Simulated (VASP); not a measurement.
Runs of VASP 6.6.1 on Sr3SnO. The structure is cubic, space group Pm-3m (No. 221). Conventional cell: a = 5.120 Å, b = 5.120 Å, c = 5.120 Å, α = 90.00°, β = 90.00°, γ = 90.00°. Sn (site symmetry m-3m) is surrounded by 12 Sr at 3.62 Å. Sr (site symmetry 4/mmm) has 2 O at 2.56 Å as nearest neighbours. Around O (site symmetry m-3m) lie 6 Sr at 2.56 Å. 

| task | level | cell | cutoff (eV) | smearing | gap on the mesh (eV) | pressure (GPa) | relaxed volume (Å³/atom) |
| --- | --- | --- | --- | --- | --- | --- | --- |
| relaxation of cell and atoms | BLYP+D3 | relaxed | 600 | fermi-dirac 0.05 eV | none | 0.0 | 27.12 |
| relaxation of cell and atoms | BLYP+D4 | relaxed | 600 | fermi-dirac 0.05 eV | none | 0.0 | 27.55 |
| relaxation of cell and atoms | BLYP+D3(BJ) | relaxed | 600 | fermi-dirac 0.05 eV | none | 0.0 | 26.39 |
| single point | PBE | as given | 520 | gaussian 0.014 eV | none | (a) | - |

Alike in all rows: potentials or basis VASP PAW PBE potentials, release 64 (Sn_d, Sr_sv, O); no spin polarisation; k mesh 5 × 5 × 5.

Problem. Fill in the values left out.

Solution. (a) 1.6.

Caveats: the PAW data sets were made with another functional, which shifts forces and pressure a little (some runs); pairwise dispersion overbinds metals, which lowers pressure and volume (some runs).

A k mesh can miss the band edges, and the runs leave out spin-orbit coupling on Sn, Sr.

A gap of «none» marks a metal or a gap under the smearing width.

Wall time of the runs with 5 atoms in the input: PBE single point, 33 s; BLYP+D3 cell relaxation, 1.7 min; BLYP+D3(BJ) cell relaxation, 2.5 min; BLYP+D4 cell relaxation, 2.7 min. They ran on one MPI rank of Intel Xeon Platinum 8375C (Ice Lake). Launch command: `mpirun -np 1 vasp_std > vasp.out`. The times give a sense of scale, and aren't a controlled comparison. The hosts were shared with other jobs, which can slow a run.
